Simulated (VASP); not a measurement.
Crystal: ScF3.

```
Sc F
1.0
     4.01245    0.00000    0.00000
     0.00000    4.01245    0.00000
     0.00000    0.00000    4.01245
Sc F
1 3
Direct
  0.00000 0.00000 0.00000
  0.50000 0.00000 0.00000
  0.00000 0.50000 0.00000
  0.00000 0.00000 0.50000
```

```yaml
Program: VASP 6.6.1
Task: relaxation of cell and atoms
Functional: LDA
Potentials_or_basis: VASP PAW LDA potentials, release 64 (Sc_sv, F)
Cutoff: 600 eV
k_mesh: 8 × 8 × 8
Occupations: gaussian, width 0.03 eV
Spin: no spin polarisation
```

At the start: pressure -2.4 GPa; volume 16.15 Å³/atom.

**Question.** How do energy, volume and symmetry change on relaxing?

**Answer.** Over 3 steps the energy falls by 3.0 meV/atom and the volume is 15.77 Å³/atom (-2.4 %); space group Pm-3m (No. 221, to 0.05 Å).

The path:
| step | energy change (eV) | largest force (eV/Å) | pressure (GPa) | volume (Å³) |
| --- | --- | --- | --- | --- |
| 1 | 0.0000 | 0.0000 | -2.42 | 64.60 |
| 2 | -0.0091 | 0.0000 | 1.22 | 62.35 |
| 3 | -0.0119 | 0.0000 | 0.00 | 63.06 |

Final structure:
```cif
data_structure
_symmetry_space_group_name_H-M 'P 1'
_symmetry_Int_Tables_number 1
_cell_length_a 3.9803
_cell_length_b 3.9803
_cell_length_c 3.9803
_cell_angle_alpha 90.000
_cell_angle_beta 90.000
_cell_angle_gamma 90.000
_cell_volume 63.06
loop_
_atom_site_label
_atom_site_type_symbol
_atom_site_fract_x
_atom_site_fract_y
_atom_site_fract_z
_atom_site_occupancy
Sc1 Sc 0.00000 0.00000 0.00000 1
F1 F 0.50000 0.00000 0.00000 1
F2 F 0.00000 0.50000 0.00000 1
F3 F 0.00000 0.00000 0.50000 1
```

Run time: the LDA cell relaxation behind this (4 atoms in its input) took 40 s (wall time) on one MPI rank of Intel Xeon Platinum 8488C (Sapphire Rapids). Launch command: `mpirun -np 1 vasp_std > vasp.out`. The host was shared, so the time is rough.
